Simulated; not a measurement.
## Gradients around a point defect in KCl with Se replacing Cl

Defect: Se replacing Cl, cell charge -1, 54 atoms; a supercell of KCl (rock salt type, Fm-3m) built from a COD entry, with all atoms left at the host's positions.

```yaml
crystal:
  lattice:
    - [0.00000, 9.43941, 9.43941]
    - [9.43941, 0.00000, 9.43941]
    - [9.43941, 9.43941, 0.00000]
  atoms:
    - { symbol: K, position: [0.00000, 0.00000, 0.00000] }
    - { symbol: K, position: [0.00000, 0.00000, 0.33333] }
    - { symbol: K, position: [0.00000, 0.00000, 0.66667] }
    - { symbol: K, position: [0.00000, 0.33333, 0.00000] }
    - { symbol: K, position: [0.00000, 0.33333, 0.33333] }
    - { symbol: K, position: [0.00000, 0.33333, 0.66667] }
    - { symbol: K, position: [0.00000, 0.66667, 0.00000] }
    - { symbol: K, position: [0.00000, 0.66667, 0.33333] }
    - { symbol: K, position: [0.00000, 0.66667, 0.66667] }
    - { symbol: K, position: [0.33333, 0.00000, 0.00000] }
    - { symbol: K, position: [0.33333, 0.00000, 0.33333] }
    - { symbol: K, position: [0.33333, 0.00000, 0.66667] }
    - { symbol: K, position: [0.33333, 0.33333, 0.00000] }
    - { symbol: K, position: [0.33333, 0.33333, 0.33333] }
    - { symbol: K, position: [0.33333, 0.33333, 0.66667] }
    - { symbol: K, position: [0.33333, 0.66667, 0.00000] }
    - { symbol: K, position: [0.33333, 0.66667, 0.33333] }
    - { symbol: K, position: [0.33333, 0.66667, 0.66667] }
    - { symbol: K, position: [0.66667, 0.00000, 0.00000] }
    - { symbol: K, position: [0.66667, 0.00000, 0.33333] }
    - { symbol: K, position: [0.66667, 0.00000, 0.66667] }
    - { symbol: K, position: [0.66667, 0.33333, 0.00000] }
    - { symbol: K, position: [0.66667, 0.33333, 0.33333] }
    - { symbol: K, position: [0.66667, 0.33333, 0.66667] }
    - { symbol: K, position: [0.66667, 0.66667, 0.00000] }
    - { symbol: K, position: [0.66667, 0.66667, 0.33333] }
    - { symbol: K, position: [0.66667, 0.66667, 0.66667] }
    - { symbol: Se, position: [0.16667, 0.16667, 0.16667] }
    - { symbol: Cl, position: [0.16667, 0.16667, 0.50000] }
    - { symbol: Cl, position: [0.16667, 0.16667, 0.83333] }
    - { symbol: Cl, position: [0.16667, 0.50000, 0.16667] }
    - { symbol: Cl, position: [0.16667, 0.50000, 0.50000] }
    - { symbol: Cl, position: [0.16667, 0.50000, 0.83333] }
    - { symbol: Cl, position: [0.16667, 0.83333, 0.16667] }
    - { symbol: Cl, position: [0.16667, 0.83333, 0.50000] }
    - { symbol: Cl, position: [0.16667, 0.83333, 0.83333] }
    - { symbol: Cl, position: [0.50000, 0.16667, 0.16667] }
    - { symbol: Cl, position: [0.50000, 0.16667, 0.50000] }
    - { symbol: Cl, position: [0.50000, 0.16667, 0.83333] }
    - { symbol: Cl, position: [0.50000, 0.50000, 0.16667] }
    - { symbol: Cl, position: [0.50000, 0.50000, 0.50000] }
    - { symbol: Cl, position: [0.50000, 0.50000, 0.83333] }
    - { symbol: Cl, position: [0.50000, 0.83333, 0.16667] }
    - { symbol: Cl, position: [0.50000, 0.83333, 0.50000] }
    - { symbol: Cl, position: [0.50000, 0.83333, 0.83333] }
    - { symbol: Cl, position: [0.83333, 0.16667, 0.16667] }
    - { symbol: Cl, position: [0.83333, 0.16667, 0.50000] }
    - { symbol: Cl, position: [0.83333, 0.16667, 0.83333] }
    - { symbol: Cl, position: [0.83333, 0.50000, 0.16667] }
    - { symbol: Cl, position: [0.83333, 0.50000, 0.50000] }
    - { symbol: Cl, position: [0.83333, 0.50000, 0.83333] }
    - { symbol: Cl, position: [0.83333, 0.83333, 0.16667] }
    - { symbol: Cl, position: [0.83333, 0.83333, 0.50000] }
    - { symbol: Cl, position: [0.83333, 0.83333, 0.83333] }
```

Sites (sets of like atoms) are named by element and the number of their first atom in this list.

The defect sits at fractional position (0.1667, 0.1667, 0.1667).

The numbers come from a DFT calculation (PBE, plane waves and PAW, scalar-relativistic, 420 eV cutoff, Γ-centred 2×2×2 k-points, Fermi–Dirac smearing 0.01 eV, cell charge -1).

V_zz is the principal component of the electric field gradient with the largest magnitude, η = (V_xx − V_yy)/V_zz and C_Q = eQV_zz/h.

Moments used: Q(39K) = 60.30 mb; Q(35Cl) = -81.12 mb. A dash for C_Q marks nuclei without such a moment.

Question: What gradients do the nuclei at and around the defect feel?

Answer: The run is not spin-polarised.

```
site  atoms alike  distance (Å)  to the next image (Å)  V_zz (10²¹ V/m²)     η  C_Q (MHz)
  Se            1          0.00                  13.35              0.00     –          –
  K2            6          3.15                  11.34             -1.57  0.00      -2.29
Cl29           12          4.45                   8.90             -0.91  0.18       1.78
  K1            8          5.45                   9.44            -0.071  0.00     -0.103
Cl42            6          6.29                   9.95             -0.38  0.00      0.739
  K6           12          7.04                   7.04              0.16  0.01      0.235
Cl32            8          7.71                   7.71              0.19  0.00     -0.374
 K27            1          9.44                   9.44              0.00     –          0
```

In the pure host every site is cubic and has no gradient, so all of these come from the defect and its images.

The impurity has 6 K at 3.15 Å.

The defect repeats with the cell of 54 atoms, so it feels its images. K6, Cl32 and K27 lie about as near to a second image as to the first, so V_zz and η there (zeros too) aren't those beside a lone defect. A uniform background compensates the cell's charge. The neighbours have not yet relaxed around the defect (largest force 0.25 eV/Å), so a real crystal will differ.

Time and hardware: the run behind this (54 atoms in its input) took 44 s (wall time) on 4 threads of Arm Neoverse V2, with a peak memory of 5.9 GiB. Launch command: `dft run input.yaml --threads 4 --pin off --max-ram 8192MiB --backend cpu --events-out ev --progress --plain --runs-dir out`. The machine was shared with other jobs. The program was a development build.
